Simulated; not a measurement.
## Defect calculation, host SnS$_{2}$

Method: DFT PBE, scalar-relativistic, plane waves, PAW. Settings: 420 eV cutoff, 3×3×3 k-mesh, Gaussian smearing of 0.01 eV, collinear spin.

Host crystal, relaxed:

```xyz
3
Lattice="3.7031 0.0000 0.0000 -1.8516 3.2070 0.0000 0.0000 0.0000 6.8277" Properties=species:S:1:pos:R:3 pbc="T T T"
Sn    0.0000    0.0000    0.0000
S     0.0000    2.1380    1.4779
S     1.8516    1.0690    5.3498
```

Supercell of 18 atoms, rows in host cell vectors: 0 -2 0; -1 0 1; -2 -1 -1. Atoms relax at the host's cell, keeping the symmetry that the supercell leaves at the site. The cell is small, so energies carry finite-size errors of tenths of an eV. The host's Kohn–Sham gap is 1.53 eV. Atoms are taken from and returned to the elements' standard states. Charged cells are corrected for image charges with the computed static dielectric tensor (mean 12.3) and aligned with the host's potential at far atoms (alignment terms reach 0.32 eV; the program doubts the alignment in some charges, where it is up to 0.32 eV). No band-filling term is added, and the Fermi level counts from the host's valence band top.

The defect is a foreign atom on a Sn site at (0.000, 0.000, 0.000) of the host cell.

| charge | E_f at the valence band top (eV) | over the neutral state (eV) | moment (μB) | largest move (Å) | atoms near the site |
| --- | --- | --- | --- | --- | --- |
| +1 | 0.26 | 0.05 | 1.00 | 0.22 | 2 S at 2.38 Å, 4 S at 2.41 Å |
| 0 | 0.22 | 0.00 | 2.00 | 0.18 | 2 S at 2.41 Å, 4 S at 2.43 Å |
| -1 | 0.71 | 0.50 | 3.00 | 0.15 | 2 S at 2.44 Å, 4 S at 2.45 Å |

Among the charges computed the stable one is 0 at the valence band top, changing to -1 at 0.50 eV. In charge +1 the extra carrier would gain by moving to a band edge of the host, so it isn't bound in the gap. In charge +1, 0 the cell has partly filled bands: a level of the defect may be part filled, the carrier may sit in the host's bands, or levels may cross between the k points, so transitions that involve it are doubtful.

Problem. Which element is it? Judge by the nearest distance in charge 0 and covalent radii.
A. Cr
B. V
C. C
D. Sc
E. Cl

Solution. A. The nearest neighbour is S at 2.41 Å, and the summed covalent radii with S are 1.81 Å for C, 2.07 Å for Cl, 2.44 Å for Cr, 2.75 Å for Sc, 2.58 Å for V, so Cr fits best. Bonds can miss such sums by a tenth of an ångström or more.

Cost: 4 runs of about 53 core-minutes in all, on Intel Xeon Processor @ 2.50GHz (Skylake/Cascade Lake) (shared hosts).